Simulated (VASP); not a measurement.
Runs of VASP 6.6.1 on Te2Pd (Merenskyite). It takes space group P-3m1 (No. 164, trigonal). The conventional cell has a = 4.014 Å, b = 4.014 Å, c = 5.026 Å, α = 90.00°, β = 90.00°, γ = 120.00°. Te (site symmetry 3m) is surrounded by 3 Pd at 2.68 Å. Around Pd (site symmetry -3m) lie 6 Te at 2.68 Å. 

| task | level | potentials or basis | spin | cell | k mesh | cutoff (eV) | k mesh for the DOS | occupations for the DOS | gap on the mesh (eV) | pressure (GPa) | relaxed volume (Å³/atom) | largest force (eV/Å) |
| --- | --- | --- | --- | --- | --- | --- | --- | --- | --- | --- | --- | --- |
| relaxation of cell and atoms | LDA | VASP PAW LDA potentials, release 64 (Te, Pd) | off | relaxed | 12 × 12 × 7 | 600 | - | - | none | 0.0 | (a) | - |
| relaxation of cell and atoms | PBE+D3(BJ) | VASP PAW PBE potentials, release 64 (Te, Pd) | off | relaxed | 12 × 12 × 7 | 600 | - | - | none | 0.0 | 23.81 | - |
| relaxation of shape and atoms at fixed volume | LDA | VASP PAW LDA potentials, release 64 (Te, Pd) | off | atoms relaxed at fixed volume from: a relaxed cell with its volume scaled by 0.96 | 12 × 12 × 7 | 600 | - | - | none | 3.4 | - | 0.01 |
| band structure | PBE | VASP PAW PBE potentials, release 64 (Te, Pd) | SOC, no magnetisation | P-3m1, 23.81 Å³/atom | 6 × 6 × 4 | 520 | - | - | - | 4.0 | - | 0.06 |
| relaxation of shape and atoms at fixed volume | LDA | VASP PAW LDA potentials, release 64 (Te, Pd) | off | atoms relaxed at fixed volume from: a relaxed cell with its volume scaled by 1.02 | 12 × 12 × 7 | 600 | - | - | none | -1.4 | - | 0.01 |
| band structure | PBE | VASP PAW PBE potentials, release 64 (Te, Pd) | off | P-3m1, 23.81 Å³/atom | 12 × 12 × 7 | 520 | - | - | - | 3.7 | - | (b) |
| band structure | LDA | VASP PAW LDA potentials, release 64 (Te, Pd) | off | P-3m1, 23.81 Å³/atom | 12 × 12 × 7 | 520 | - | - | - | -2.5 | - | 0.32 |
| relaxation of shape and atoms at fixed volume | LDA | VASP PAW LDA potentials, release 64 (Te, Pd) | off | atoms relaxed at fixed volume from: a relaxed cell with its volume scaled by 0.98 | 12 × 12 × 7 | 600 | - | - | none | 1.6 | - | - |
| relaxation of shape and atoms at fixed volume | LDA | VASP PAW LDA potentials, release 64 (Te, Pd) | off | atoms relaxed at fixed volume from: a relaxed cell with its volume scaled by 1.04 | 12 × 12 × 7 | 600 | - | - | none | -2.5 | - | - |
| relaxation of shape and atoms at fixed volume | LDA | VASP PAW LDA potentials, release 64 (Te, Pd) | off | atoms relaxed at fixed volume | 12 × 12 × 7 | 600 | - | - | none | 0.0 | - | - |

Alike in all rows: smearing methfessel-paxton 0.1 eV.

Q: Fill in the values left out.

A: (a) 23.37; (b) 0.02.

Caveats: the cell's inner coordinates are idealised or old, which leaves forces on the atoms (some runs); spin-orbit coupling is left out, which moves the levels of the heavy elements (some runs); pairwise dispersion overbinds metals, which lowers pressure and volume (some runs); the relaxation stopped at its first step, so nothing moved (some runs).

A k mesh can miss the band edges, and rows without SOC leave out spin-orbit coupling on Pd, Te.

A gap of «none» marks a metal or a gap under the smearing width.

Wall times with 3 atoms in the input: LDA cell relaxation, 95 s; LDA relaxation (5 runs), 50 s to 1.8 min each; PBE band structure, 2.8 min; LDA band structure, 2.8 min; PBE+D3(BJ) cell relaxation, 4.1 min; PBE band structure with spin-orbit coupling, 8.4 min. They ran on one MPI rank of Intel Xeon 6975P-C (Granite Rapids) or Intel Xeon Platinum 8375C (Ice Lake). Launch command of the longest: `mpirun -np 1 vasp_ncl > vasp.out`. The times give a sense of scale, and aren't a controlled comparison. The hosts were shared, so the times are rough.
